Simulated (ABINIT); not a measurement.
CaF2:

```xyz
3
Lattice="3.7496 0.0000 0.0000 0.0000 3.7496 0.0000 0.0000 0.0000 3.0229" Properties=species:S:1:pos:R:3 pbc="T T T"
Ca    0.0000    0.0000    1.5114
F     1.8748    0.0000    0.0000
F     0.0000    1.8748    0.0000
```

The cell comes from a database or a generator and needn't be the stable form of this composition.

Base run:

- Program: ABINIT 10.8.3 (patched build)
- Functional: PBE
- Potentials or basis: JTH PAW PBE v2.0
- Cutoff: 626 eV
- k mesh: 7 × 7 × 9
- Occupations: fermi-dirac, width 0.05 eV
- Spin: no spin polarisation

Its results: band gap on the k mesh 5.21 eV, indirect (least direct gap 5.75 eV); pressure -0.4 GPa.

Q: The run is repeated on the same cell with these changes: functional from PBE to r2SCAN; cutoff from 626 eV to 762 eV; fine-grid cutoff from 1224.51 eV to 1360.57 eV. What comes out?

A: Band gap on the k mesh 5.87 eV, indirect (least direct gap 6.40 eV); pressure -4.2 GPa.

Caveats: an odd mesh through Γ misses points on the zone boundary, where band edges often lie (some runs); the PAW data sets were made with another functional, which shifts forces and pressure a little (some runs).

Wall-clock times with 3 atoms in the input: PBE single point, 40 s; r2SCAN band structure, 3.2 min. They ran on one thread of Intel Xeon Platinum 8488C (Sapphire Rapids). Launch command: `abinit run.abi > log 2>&1`. This isn't a like-for-like benchmark. The hosts were shared with other jobs, which can slow a run.
